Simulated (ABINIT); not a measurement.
# LaSe (Fm-3m) in ABINIT: settings compared

One crystal, LaSe, is run at these levels: LDA-PZ, HCTH407, PBEsol; tasks: band structure.

Everything below comes from runs of ABINIT 10.8.3 (patched build). Logs are shortened: lines on timing, memory, paths and dates and some standing lists are left out, and cuts for length are marked. The log counts tension as positive stress, the text compression.

## (1) The structure

Symmetry: Fm-3m, No. 225, cubic system. Conventional cell: a = 6.060 Å, b = 6.060 Å, c = 6.060 Å, α = 90.00°, β = 90.00°, γ = 90.00°. La (site symmetry m-3m) is surrounded by 6 Se at 3.03 Å. Around Se (site symmetry m-3m) lie 6 La at 3.03 Å.

## (2) Band structure, LDA-PZ

Contents of run.abi:

```
# Datasets: ground state, then fixed potential
ndtset 2

# Pseudopotentials
pp_dirpath "./"
pseudos "La.LDA_PW-JTH.xml, Se.LDA_PW-JTH.xml"

# Structure
acell 3*1.0 Angstrom
rprim
     0.0000000000     3.0300000000     3.0300000000
     3.0300000000     0.0000000000     3.0300000000
     3.0300000000     3.0300000000     0.0000000000
ntypat 2
znucl 57 34
natom 2
typat 1 2
xred
     0.0000000000     0.0000000000     0.0000000000
     0.5000000000     0.5000000000     0.5000000000

# Plane-wave basis
ecut 680.284656 eV
pawecutdg 47.0

# Exchange and correlation
ixc 2

# Bands and occupations
occopt 3
tsmear 0.05 eV

# SCF cycle
nstep 100

# Output
iomode 3
prtwf 0
prteig 0
prtebands 0
enunit 1
prtden1 1

# Dataset 1
kptopt1 1
ngkpt1 8 8 8
nshiftk1 1
shiftk1 0.0 0.0 0.0
nband1 16
tolvrs1 1.0e-9

# Dataset 2: bands along G-X-W-K-G-L-U-W-L-K
iscf2 -2
getden2 1
nband2 20
nbdbuf2 2
tolwfr2 1.0e-12
kptopt2 -9
ndivsm2 5
prteig2 1
prtvol2 -3
kptbounds2
     0.0000000000     0.0000000000     0.0000000000
     0.5000000000     0.0000000000     0.5000000000
     0.5000000000     0.2500000000     0.7500000000
     0.3750000000     0.3750000000     0.7500000000
     0.0000000000     0.0000000000     0.0000000000
     0.5000000000     0.5000000000     0.5000000000
     0.6250000000     0.2500000000     0.6250000000
     0.5000000000     0.2500000000     0.7500000000
     0.5000000000     0.5000000000     0.5000000000
     0.3750000000     0.3750000000     0.7500000000
```

Potentials or basis: JTH PAW LDA v2.0.

Run with:

```
> abinit run.abi > log 2>&1
```

run.abo:

```text
.Version 10.8.3 of ABINIT
 DATASET    1 : space group Fm -3 m (#225); Bravais cF (face-center cubic)
================================================================================
 Values of the parameters that define the memory need for DATASET  1.
     intxc =       0    ionmov =       0      iscf =      17    lmnmax =      32
     lnmax =       8     mgfft =      40  mpssoang =       4    mqgrid =    3001
     natom =       2  nloc_mem =       2    nspden =       1   nspinor =       1
    nsppol =       1      nsym =      48    n1xccc =       1    ntypat =       2
    occopt =       3   xclevel =       1
       mpw =        2250          nfft =       64000          nkpt =          29
 PAW method is used; the additional fine FFT grid is defined by:
   mgfftf=        50    nfftf =    125000
================================================================================
================================================================================

 DATASET    2 : space group Fm -3 m (#225); Bravais cF (face-center cubic)
================================================================================
 Values of the parameters that define the memory need for DATASET  2.
     intxc =       0    ionmov =       0      iscf =      -2    lmnmax =      32
     lnmax =       8     mgfft =      40  mpssoang =       4    mqgrid =    3001
     natom =       2  nloc_mem =       2    nspden =       1   nspinor =       1
    nsppol =       1      nsym =      48    n1xccc =       1    ntypat =       2
    occopt =       3   xclevel =       1
       mpw =        2256          nfft =       64000          nkpt =          87
 PAW method is used; the additional fine FFT grid is defined by:
   mgfftf=        50    nfftf =    125000
================================================================================
================================================================================

--------------------------------------------------------------------------------
------------- Echo of variables that govern the present computation ------------
--------------------------------------------------------------------------------
 -outvars: echo values of preprocessed input variables --------
            acell      1.8897261259E+00  1.8897261259E+00  1.8897261259E+00 Bohr
              amu      1.38905500E+02  7.89600000E+01
             ecut      2.50000000E+01 Hartree
           enunit           1
           getden1          0
           getden2          1
             iscf1         17
             iscf2         -2
              ixc           2
           jdtset        1    2
           kptopt1          1
           kptopt2         -9
         kptrlatt        8    0    0      0    8    0      0    0    8
          kptrlen1     6.47808259E+01
          kptrlen2     3.00000000E+01
            natom           2
            nband1         16
            nband2         20
           nbdbuf1          0
           nbdbuf2          2
           ndtset           2
           ndivsm1          0
           ndivsm2          5
            ngfft          40      40      40
          ngfftdg          50      50      50
             nkpt1         29
             nkpt2         87
            nstep         100
             nsym          48
           ntypat           2
           occopt           3
        pawecutdg      4.70000000E+01 Hartree
        prtebands           0
           prteig1          0
           prteig2          1
           prtvol1          0
           prtvol2         -3
            prtwf           0
            rprim      0.0000000000E+00  3.0300000000E+00  3.0300000000E+00
                       3.0300000000E+00  0.0000000000E+00  3.0300000000E+00
                       3.0300000000E+00  3.0300000000E+00  0.0000000000E+00
           shiftk1     0.00000000E+00  0.00000000E+00  0.00000000E+00
           shiftk2     5.00000000E-01  5.00000000E-01  5.00000000E-01
          spgroup         225
           tolvrs1     1.00000000E-09
           tolvrs2     0.00000000E+00
           tolwfr1     0.00000000E+00
[... 244 lines left out ...]

 getcut: wavevector=  0.0000  0.0000  0.0000  ngfft=  50  50  50
         ecut(hartree)=     47.000   => boxcut(ratio)=   2.00158
--------------------------------------------------------------------------------

================================================================================
 Non-SCF case, kpt    1 (  0.00000  0.00000  0.00000), residuals and eigenvalues=
  4.02E-13  7.00E-13  3.23E-13  3.21E-13  1.88E-13  2.15E-13  8.35E-13  5.89E-13
  7.85E-13  9.48E-13  6.13E-13  9.75E-13  3.98E-13  6.49E-13  6.31E-13  9.77E-13
  6.98E-13  9.53E-13  8.38E-13  6.39E-13
 -1.0715E+00 -4.6618E-01 -4.6618E-01 -4.6618E-01 -3.6987E-01  4.3930E-02
  4.3930E-02  4.3930E-02  1.5395E-01  1.5395E-01  1.5395E-01  1.8739E-01
  1.8739E-01  1.8796E-01  1.9365E-01  2.1537E-01  2.1537E-01  2.1537E-01
  2.3189E-01  2.3189E-01
 Non-SCF case, kpt    2 (  0.03571  0.00000  0.03571), residuals and eigenvalues=
  9.67E-13  4.13E-13  6.06E-13  2.51E-13  3.56E-13  8.30E-13  1.62E-13  6.66E-13
  9.76E-13  5.21E-13  7.02E-13  8.99E-13  7.62E-13  6.72E-13  2.84E-13  8.23E-13
[... 671 lines left out ...]
  6.96E-13  9.17E-13  8.24E-13  3.46E-13  5.84E-13  9.16E-13  4.43E-13  7.79E-13
  6.08E-13  5.36E-13  2.36E-10  5.80E-07
 -1.0692E+00 -4.8745E-01 -4.8062E-01 -4.7109E-01 -3.4493E-01 -1.3543E-02
  7.8738E-03  1.2651E-02  1.4207E-01  1.9615E-01  2.0023E-01  2.0618E-01
  2.0846E-01  2.1326E-01  2.1427E-01  2.2564E-01  2.6664E-01  2.6925E-01
  2.8464E-01  3.1879E-01
 Non-SCF case, kpt   87 (  0.37500  0.37500  0.75000), residuals and eigenvalues=
  4.73E-13  1.62E-13  2.52E-13  9.98E-13  7.99E-13  1.83E-13  1.21E-13  1.86E-13
  5.33E-13  8.34E-13  2.44E-13  1.70E-13  7.81E-13  5.60E-13  4.91E-13  7.84E-13
  9.00E-13  4.76E-13  8.16E-11  1.26E-09
 -1.0691E+00 -4.8494E-01 -4.8216E-01 -4.7158E-01 -3.4790E-01 -7.2059E-03
  1.1763E-02  1.3714E-02  1.3332E-01  1.9779E-01  2.0100E-01  2.0647E-01
  2.0835E-01  2.1324E-01  2.1450E-01  2.2499E-01  2.7174E-01  2.7325E-01
  2.8360E-01  3.0666E-01

--- !ResultsGS
iteration_state: {dtset: 2, }
comment   : Summary of ground state results
lattice_vectors:
- [  0.0000000,   5.7258702,   5.7258702, ]
- [  5.7258702,   0.0000000,   5.7258702, ]
- [  5.7258702,   5.7258702,   0.0000000, ]
lattice_lengths: [   8.09760,    8.09760,    8.09760, ]
lattice_angles: [ 60.000,  60.000,  60.000, ] # degrees, (23, 13, 12)
lattice_volume:   3.7545205E+02
convergence: {deltae:  0.000E+00, res2:  0.000E+00, residm:  9.980E-13, diffor:  0.000E+00, }
etotal    :  -4.20087568E+01
entropy   :   0.00000000E+00
fermie    :   1.49548161E-01
cartesian_stress_tensor: null
pressure_GPa: null
xred      :
- [  0.0000E+00,   0.0000E+00,   0.0000E+00, La]
- [  5.0000E-01,   5.0000E-01,   5.0000E-01, Se]
cartesian_forces: null
force_length_stats: {min: null, max: null, mean: null, }
...

 Integrated electronic density in atomic spheres:
 ------------------------------------------------
 Atom  Sphere_radius  Integrated_density
    1        2.51647          7.92821156
    2        2.21132          4.02048126

================================================================================

 ----iterations are completed or convergence reached----

 Mean square residual over all n,k,spin=   53.146E-14; max=  99.803E-14
 reduced coordinates (array xred) for    2 atoms
       0.000000000000      0.000000000000      0.000000000000
       0.500000000000      0.500000000000      0.500000000000

 cartesian coordinates (angstrom) at end:
    1      0.00000000000000     0.00000000000000     0.00000000000000
    2      3.03000000000000     3.03000000000000     3.03000000000000
 length scales=  1.889726125908  1.889726125908  1.889726125908 bohr
              =  1.000000000000  1.000000000000  1.000000000000 angstroms
 Eigenvalues (   eV  ) for nkpt=  87  k points:
 kpt#   1, nband= 20, wtk=  1.00000, kpt=  0.0000  0.0000  0.0000 (reduced coord)
 -29.15802  -12.68542  -12.68542  -12.68542  -10.06454    1.19541    1.19541    1.19541
   4.18923    4.18923    4.18923    5.09905    5.09905    5.11466    5.26953    5.86062
   5.86062    5.86062    6.31010    6.31010
 kpt#   2, nband= 20, wtk=  1.00000, kpt=  0.0357  0.0000  0.0357 (reduced coord)
 -29.15718  -12.70512  -12.68805  -12.68805  -10.03600    1.06505    1.18157    1.18157
   4.13961    4.23597    4.23597    5.10662    5.11568    5.25048    5.29725    5.86304
   5.86420    5.86420    6.31549    6.31549
 kpt#   3, nband= 20, wtk=  1.00000, kpt=  0.0714  0.0000  0.0714 (reduced coord)
 -29.15470  -12.75952  -12.69581  -12.69581   -9.95716    0.74186    1.14421    1.14421
   4.00796    4.36898    4.36898    5.12888    5.14335    5.36528    5.55557    5.87042
   5.87523    5.87523    6.33317    6.33317
 kpt#   4, nband= 20, wtk=  1.00000, kpt=  0.1071  0.0000  0.1071 (reduced coord)
 -29.15071  -12.83700  -12.70829  -12.70829   -9.84566    0.34653    1.09336    1.09336
   3.82654    4.56845    4.56845    5.16443    5.18580    5.44732    5.80251    5.88327
   5.89442    5.89442    6.36843    6.36843
 kpt#   5, nband= 20, wtk=  1.00000, kpt=  0.1429  0.0000  0.1429 (reduced coord)
[... 317 lines left out ...]
   4.36788    5.26315    5.41794    5.61035    5.67825    5.80500    5.82752    6.20901
   6.98078    7.13952    8.10255    9.30177
 kpt#  85, nband= 20, wtk=  1.00000, kpt=  0.4028  0.4028  0.6944 (reduced coord)
 -29.09549  -13.34359  -13.02020  -12.80400   -9.28891   -0.55593    0.10801    0.27064
   4.11672    5.29594    5.43077    5.60676    5.67491    5.80391    5.82742    6.16736
   7.10213    7.22667    7.89754    8.99547
 kpt#  86, nband= 20, wtk=  1.00000, kpt=  0.3889  0.3889  0.7222 (reduced coord)
 -29.09388  -13.26418  -13.07824  -12.81914   -9.38594   -0.36854    0.21426    0.34424
   3.86589    5.33754    5.44858    5.61040    5.67239    5.80313    5.83057    6.13995
   7.25556    7.32655    7.74546    8.67476
 kpt#  87, nband= 20, wtk=  1.00000, kpt=  0.3750  0.3750  0.7500 (reduced coord)
 -29.09296  -13.19579  -13.12030  -12.83225   -9.46697   -0.19608    0.32008    0.37317
   3.62771    5.38224    5.46938    5.61840    5.66954    5.80257    5.83686    6.12241
   7.39444    7.43556    7.71707    8.34465

== END DATASET(S) ==============================================================
================================================================================

 -outvars: echo values of variables after computation  --------
            acell      1.8897261259E+00  1.8897261259E+00  1.8897261259E+00 Bohr
           etotal1    -4.2008756816E+01
            fcart1    -0.0000000000E+00 -0.0000000000E+00 -0.0000000000E+00
                      -0.0000000000E+00 -0.0000000000E+00 -0.0000000000E+00
            rprim      0.0000000000E+00  3.0300000000E+00  3.0300000000E+00
                       3.0300000000E+00  0.0000000000E+00  3.0300000000E+00
                       3.0300000000E+00  3.0300000000E+00  0.0000000000E+00
           strten1     9.9499234926E-05  9.9499234926E-05  9.9499234926E-05
                       0.0000000000E+00  0.0000000000E+00  0.0000000000E+00
           xangst      0.0000000000E+00  0.0000000000E+00  0.0000000000E+00
                       3.0300000000E+00  3.0300000000E+00  3.0300000000E+00
             xred      0.0000000000E+00  0.0000000000E+00  0.0000000000E+00
                       5.0000000000E-01  5.0000000000E-01  5.0000000000E-01
 Calculation completed.
```

It took 2.1 min on 1 thread of Arm Neoverse V1, shared host; peak memory 0.17 GiB.

What came out:

```yaml
Free_energy: -1143.1165 eV
Pressure: -2.9 GPa
Band_gap_on_the_k_mesh: none (metal or under the smearing width)
Valence_electrons_inside_the_program's_atomic_spheres: La 7.93; Se 4.02
```

Levels at the corners of the path, in eV from the Fermi level:
```csv
point,band 4,band 5,band 6,band 7,band 8,band 9,band 10,band 11,band 12,band 13
Γ,-16.75,-14.13,-2.87,-2.87,-2.87,0.12,0.12,0.12,1.03,1.03
X,-16.96,-13.97,-3.65,-3.06,-3.06,-1.77,1.49,1.49,1.59,1.59
W,-17.12,-13.51,-4.45,-3.65,-3.65,0.48,0.48,1.54,1.54,1.60
K,-16.90,-13.54,-4.27,-3.75,-3.70,-0.44,1.31,1.40,1.55,1.60
Γ,-16.75,-14.13,-2.87,-2.87,-2.87,0.12,0.12,0.12,1.03,1.03
L,-16.79,-12.80,-5.59,-4.42,-4.42,0.98,1.34,1.34,1.64,1.64
U,-16.90,-13.54,-4.27,-3.75,-3.70,-0.44,1.31,1.40,1.55,1.60
W,-17.12,-13.51,-4.45,-3.65,-3.65,0.48,0.48,1.54,1.54,1.60
L,-16.79,-12.80,-5.59,-4.42,-4.42,0.98,1.34,1.34,1.64,1.64
K,-16.90,-13.54,-4.27,-3.75,-3.70,-0.44,1.31,1.40,1.55,1.60
```

Caveat: spin-orbit coupling is left out, which moves the levels of the heavy elements.

## (3) Band structure, HCTH407

run.abi: that of step 2 with these lines changed.

```diff
@@ -5,3 +5,3 @@
 pp_dirpath "./"
-pseudos "La.LDA_PW-JTH.xml, Se.LDA_PW-JTH.xml"
+pseudos "La.GGA_PBE-JTH.xml, Se.GGA_PBE-JTH.xml"
 
@@ -26,3 +26,3 @@
 # Exchange and correlation
-ixc 2
+ixc 27
 
@@ -30,3 +30,3 @@
 occopt 3
-tsmear 0.05 eV
+tsmear 0.00183747
```

Potentials or basis: JTH PAW PBE v2.0.

Run with:

```
> abinit run.abi > log 2>&1
```

Wall time 2.9 min (1 thread of Arm Neoverse V1, shared host); peak memory 0.18 GiB.

Results (log left out):

```
Free energy                                           : -1140.1045 eV
Pressure                                              : 3.7 GPa
Band gap on the k mesh                                : none (metal or under the smearing width)
Valence electrons inside the program's atomic spheres : La 8.01; Se 4.10
```

Levels at the corners of the path, in eV from the Fermi level:
```csv
point,band 5,band 6,band 7,band 8,band 9,band 10,band 11,band 12
Γ,-14.25,-3.04,-3.04,-3.04,0.32,0.32,0.32,0.68
X,-14.10,-3.77,-3.21,-3.21,-1.56,0.91,0.91,0.99
W,-13.67,-4.50,-3.74,-3.74,0.33,0.33,0.95,0.95
K,-13.70,-4.30,-3.85,-3.80,-0.37,0.81,0.86,0.97
Γ,-14.25,-3.04,-3.04,-3.04,0.32,0.32,0.32,0.68
L,-13.00,-5.55,-4.48,-4.48,0.60,0.80,0.80,1.02
U,-13.70,-4.30,-3.85,-3.80,-0.37,0.81,0.86,0.97
W,-13.67,-4.50,-3.74,-3.74,0.33,0.33,0.95,0.95
L,-13.00,-5.55,-4.48,-4.48,0.60,0.80,0.80,1.02
K,-13.70,-4.30,-3.85,-3.80,-0.37,0.81,0.86,0.97
```

Caveat: the PAW data sets were made with another functional, which shifts forces and pressure a little; spin-orbit coupling is left out, which moves the levels of the heavy elements.

## (4) Band structure, PBEsol

run.abi: that of step 3 with these lines changed.

```diff
@@ -17,5 +17,5 @@
 typat 1 2
-xred
+xcart
      0.0000000000     0.0000000000     0.0000000000
-     0.5000000000     0.5000000000     0.5000000000
+     3.0300000000     3.0300000000     3.0300000000 Angstrom
 
@@ -26,3 +26,3 @@
 # Exchange and correlation
-ixc 27
+ixc -116133
 
@@ -30,3 +30,3 @@
 occopt 3
-tsmear 0.00183747
+tsmear 0.05 eV
 
@@ -58,3 +58,3 @@
 kptopt2 -9
-ndivsm2 5
+ndivsm2 6
 prteig2 1
```

Run with:

```
> abinit run.abi > log 2>&1
```

Wall time 2.5 min (1 thread of Arm Neoverse V1, shared host); peak memory 0.2 GiB.

Results (log left out):

```
Free energy                                           : -1136.2291 eV
Pressure                                              : -1.3 GPa
Band gap on the k mesh                                : none (metal or under the smearing width)
Valence electrons inside the program's atomic spheres : La 7.93; Se 4.00
```

Levels at the corners of the path, in eV from the Fermi level:
```csv
point,band 6,band 7,band 8,band 9,band 10,band 11
Γ,-2.88,-2.88,-2.88,0.11,0.11,0.11
X,-3.68,-3.07,-3.07,-1.79,1.58,1.59
W,-4.47,-3.67,-3.67,0.49,0.49,1.65
K,-4.28,-3.77,-3.72,-0.45,1.39,1.49
Γ,-2.88,-2.88,-2.88,0.11,0.11,0.11
L,-5.61,-4.44,-4.44,1.03,1.44,1.44
U,-4.28,-3.77,-3.72,-0.45,1.39,1.49
W,-4.47,-3.67,-3.67,0.49,0.49,1.65
L,-5.61,-4.44,-4.44,1.03,1.44,1.44
K,-4.28,-3.77,-3.72,-0.45,1.39,1.49
```

Caveat: the PAW data sets were made with another functional, which shifts forces and pressure a little; spin-orbit coupling is left out, which moves the levels of the heavy elements.

## (5) Summary

```tsv
level	potentials or basis	gap on the mesh (eV)	pressure (GPa)
LDA-PZ	JTH PAW LDA v2.0	none	-2.9
HCTH407	JTH PAW PBE v2.0	none	3.7
PBEsol	JTH PAW PBE v2.0	none	-1.3
```

Alike in all rows: task band structure; no spin polarisation; cell as given; k mesh 8 × 8 × 8; cutoff (eV) 680; smearing fermi-dirac 0.05 eV.

Caveats: spin-orbit coupling is left out, which moves the levels of the heavy elements; the PAW data sets were made with another functional, which shifts forces and pressure a little (some runs).

Absolute energies hang on the potentials; compare differences alone.
